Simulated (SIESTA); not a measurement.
Runs of SIESTA 5.4.2 on CuO (Tenorite). It takes space group C2/c (No. 15, monoclinic). The conventional cell has a = 4.684 Å, b = 3.423 Å, c = 5.129 Å, α = 90.00°, β = 99.54°, γ = 90.00°. Cu (site symmetry -1) has 4 O at 1.95 to 1.96 Å as nearest neighbours. O (site symmetry 2) is surrounded by 4 Cu at 1.95 to 1.96 Å. 

```csv
task,potentials or basis,cell,gap on the mesh (eV),pressure (GPa),largest force (eV/Å)
band structure,"SG15 1.2 (PBE files) or PseudoDojo by element, DZP (energy shift 0.003 Ry; two zetas on semicore shells)",as given,none,8.0,0.10
single point,"PseudoDojo 0.4 standard (PBE files), DZP (energy shift 0.003 Ry; two zetas on semicore shells)",as given,none,7.0,0.10
band structure,"PseudoDojo 0.4 standard (PBE files), SZ (energy shift 0.003 Ry)",as given,none,14.1,(a)
single point,"PseudoDojo 0.4 standard (PBE files), DZP (energy shift 0.003 Ry; two zetas on semicore shells)","atoms moved at random, drawn with an rms of 0.05 Å",none,6.7,0.44
```

Alike in all rows: level PBE; no spin polarisation; k mesh 10 × 10 × 5; smearing fermi-dirac 0.05 eV; grid cutoff 800 Ry; energy shift 0.003 Ry.

Question: Estimate the missing entries.

Answer: (a) 0.04.

Caveats: the basis of atomic orbitals isn't converged, which shifts pressures, moduli and gaps; the run has no spin polarisation; semilocal functionals often make such compounds metallic where correlation or magnetic order opens a gap, which also shifts bond lengths; short orbitals over semicore shells can move pressures by several GPa (some runs); the basis has no polarisation orbitals (some runs).

A gap of «none» marks a metal or a gap under the smearing width.

Wall times with 4 atoms in the input: PBE band structure (2 runs), 15 to 50 s each; PBE single point (2 runs), 59 to 68 s each. They ran on one thread of Arm Neoverse V1. Launch command of the longest: `siesta < CuO.fdf > CuO.out 2>&1`. The times give a sense of scale, and aren't a controlled comparison. The hosts were shared, so the times are rough.
